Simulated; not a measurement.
# V2N: one atom moved along a line

The calculation used DFT PBE, scalar-relativistic, plane waves, PAW. Settings: plane waves to 420 eV, k-mesh 12×12×10 (Γ-centred), Gaussian smearing 0.15 eV. No spin polarisation. Energies are free energies at this smearing, counted from the undisturbed cell; pressure is positive in compression.

Reference structure (relaxed at this level; with this scan's settings it stands at 0.1 GPa; it needn't be the usual structure):

```
CELL_PARAMETERS angstrom
4.90081 0.00000 0.00000
-2.45041 4.24423 0.00000
0.00000 0.00000 4.53635
ATOMIC_POSITIONS crystal
V 0.66438 0.00000 0.75299
V 0.66438 0.66438 0.24701
V 0.00000 0.33562 0.24701
V 0.00000 0.66438 0.75299
V 0.33562 0.33562 0.75299
V 0.33562 0.00000 0.24701
N 0.00000 0.00000 0.00000
N 0.33333 0.66667 0.50000
N 0.66667 0.33333 0.50000
```

Atom 1 (V) is moved by x along the Cartesian unit vector (1.000, 0.000, 0.000); the cell and all other atoms stay fixed. The cell is metallic on the mesh throughout.

| x (Å) | ΔE (meV/cell) |
| --- | --- |
| -0.3000 | 588.1 |
| -0.1500 | 152.7 |
| 0.0000 | 0.0 |
| 0.2250 | 398.7 |

Q: Predict the pressure (GPa) at each point.

A:
```csv
x (Å),pressure (GPa)
-0.3000,3.1
-0.1500,0.9
0.0000,0.1
0.2250,2.2
```

Cost: 4 runs of about 11 core-minutes in all, on Intel Xeon Processor @ 2.70GHz (shared hosts).